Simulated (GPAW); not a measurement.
The system is KI.

```xyz
2
Lattice="0.0000 3.5328 3.5328 3.5328 0.0000 3.5328 3.5328 3.5328 0.0000" Properties=species:S:1:pos:R:3 pbc="T T T"
I     3.5328    3.5328    3.5328
K     0.0000    0.0000    0.0000
```

- Program: GPAW 26.7.0
- Task: relaxation of cell and atoms
- Functional: BLYP
- Potentials or basis: PAW data sets generated in the run's folder for this functional
- Cutoff: 600 eV
- Basis: pw
- k mesh: 7 × 7 × 7
- Occupations: fermi-dirac, width 0.05 eV
- Spin: no spin polarisation

At the start: pressure 1.3 GPa; volume 44.09 Å³/atom.

Question: How do energy, volume and symmetry change on relaxing?

Answer: Over 4 steps the energy falls by 18.9 meV/atom and the volume is 49.07 Å³/atom (+11.3 %); space group Fm-3m (No. 225, to 0.05 Å).

Step by step:
```tsv
step	energy change (eV)	largest force (eV/Å)	pressure (GPa)	volume (Å³)
1	0.0000	0.0000	1.31	88.18
2	-0.0054	0.0000	1.19	88.86
3	-0.0372	0.0000	0.13	96.96
4	-0.0378	0.0000	0.02	98.14
```

Final structure:
```
CELL_PARAMETERS angstrom
0.00000 3.66103 3.66103
3.66103 0.00000 3.66103
3.66103 3.66103 0.00000
ATOMIC_POSITIONS crystal
I 0.50000 0.50000 0.50000
K 0.00000 0.00000 0.00000
```

Caveat: the real-space grid changes only in steps as the cell moves.

Timing: the BLYP cell relaxation behind this (2 atoms in its input) took 79 s of wall time on one thread of Arm Neoverse V1. The host was shared with other jobs.
